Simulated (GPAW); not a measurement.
Crystal: PbS (Galena).

```
Pb S
1.0
     0.00000    2.96575    2.96575
     2.96575    0.00000    2.96575
     2.96575    2.96575    0.00000
Pb S
1 1
Direct
  0.00000 0.00000 0.00000
  0.50000 0.50000 0.50000
```

| Property | Result |
| --- | --- |
| Program | GPAW 26.7.0 |
| Task | relaxation of cell and atoms |
| Functional | BLYP |
| Dispersion | D4 |
| Potentials or basis | PAW data sets generated in the run's folder for this functional |
| Cutoff | 600 eV |
| Basis | pw |
| k mesh | 8 × 8 × 8 |
| Occupations | fermi-dirac, width 0.05 eV |
| Spin | no spin polarisation |

At the start: pressure 1.7 GPa; volume 26.09 Å³/atom.

Question: How do energy, volume and symmetry change on relaxing?

Answer: Over 12 steps the energy falls by 33.1 meV/atom and the volume is 28.75 Å³/atom (+10.2 %); space group Fm-3m (No. 225, to 0.05 Å).

Step by step:
```tsv
step	energy change (eV)	largest force (eV/Å)	pressure (GPa)	volume (Å³)
1	0.0000	0.0000	1.66	52.17
2	-0.0029	0.0000	1.32	52.47
3	-0.0089	0.0000	0.25	53.71
4	-0.0093	0.0000	0.14	54.01
5	-0.0101	0.0000	0.24	54.43
6	-0.0183	0.0000	2.87	55.47
7	-0.0528	0.0000	4.79	56.63
8	-0.0276	0.0000	-4.58	59.54
9	-0.0616	0.0000	-2.35	58.07
10	-0.0523	0.0000	4.85	56.62
11	-0.0660	0.0000	-0.47	57.58
12	-0.0662	0.0000	-0.03	57.49
```

Final structure:
```
Pb S
1.0
     0.00001    3.06335    3.06335
     3.06335    0.00001    3.06335
     3.06335    3.06335    0.00001
Pb S
1 1
Direct
  0.00000 0.00000 0.00000
  0.50000 0.50000 0.50000
```

Caveat: the real-space grid changes only in steps as the cell moves; the volume moved by +10 % from the deposited cell, more than functionals usually miss.

The BLYP+D4 cell relaxation behind this (2 atoms in its input) took 5.3 min of wall time on one thread of Arm Neoverse V2. The host was shared with other jobs.
